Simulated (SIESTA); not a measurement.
# CdTe under changes of volume

One of the cells (35.334 Å³/atom); the others are scaled copies at fixed shape and fractional positions:

```
Te Cd
1.0
     4.63327    0.00000    0.00000
    -2.31663    4.01253    0.00000
     0.00000    0.00000    7.60243
Te Cd
2 2
Direct
  0.66667 0.33333 0.87464
  0.33333 0.66667 0.37464
  0.66667 0.33333 0.50036
  0.33333 0.66667 0.00036
```

Measurements of this composition are mostly on another form, of space group No. 216.

| Property | Result |
| --- | --- |
| Program | SIESTA 5.4.2 |
| Functional | LDA |
| Potentials or basis | PseudoDojo 0.4 standard (LDA files) |
| Basis | DZP (energy shift 0.003 Ry; two zetas on semicore shells) |
| Grid cutoff | 800 Ry |
| Energy shift | 0.003 Ry |
| k mesh | 7 × 7 × 4 |
| Occupations | fermi-dirac, width 0.05 eV |
| Spin | no spin polarisation |

```tsv
volume (Å³/atom)	energy over the lowest point (meV/atom)	pressure (GPa)	gap on the mesh (eV)	largest force (eV/Å)
33.214	0.00	-0.7	0.90	0.001
33.921	?	?	?	?
34.628	13.95	-2.4	0.73	0.005
35.334	26.20	-3.1	0.65	0.008
36.041	41.36	-3.7	0.58	0.010
36.748	59.08	-4.3	0.51	0.012
37.454	79.03	-4.7	0.44	0.014
```

**Question.** What does the run at 33.921 Å³/atom give?

**Answer.** Energy over the lowest point 5.04 meV/atom; pressure -1.6 GPa; gap on the mesh 0.81 eV; largest force 0.003 eV/Å.

Worked out: A Birch-Murnaghan fit of order 3 (a polynomial in V^(-2/3)) to the other rows has its minimum at 32.75 Å³/atom, just outside them, with B0 = V·E''(V) = 50 GPa and B' = 5.1 at fixed shape and positions, which overstates the stiffness. It gives 5.07 meV/atom at 33.921 Å³/atom, against the run's 5.04, and -dE/dV = -1.6 GPa, against -1.6. A straight line through the other rows of the gap, of slope -3.81 eV per unit of ln V (its deformation potential), gives 0.81 eV, against the run's 0.81.

Energies are extrapolated to zero smearing.

Caveats: spin-orbit coupling is left out, which moves the levels of the heavy elements; an odd mesh through Γ misses points on the zone boundary, where band edges often lie; the basis of atomic orbitals isn't converged, which shifts pressures, moduli and gaps.

Timing: 7 timed runs behind this (LDA single point; inputs of 4 atoms) needed 39 to 51 s of wall time each (median 47 s), on one thread of Intel Xeon 6975P-C (Granite Rapids). Launch command of the longest: `siesta < CdTe.fdf > CdTe.out 2>&1`. The hosts were shared, so the times are rough.
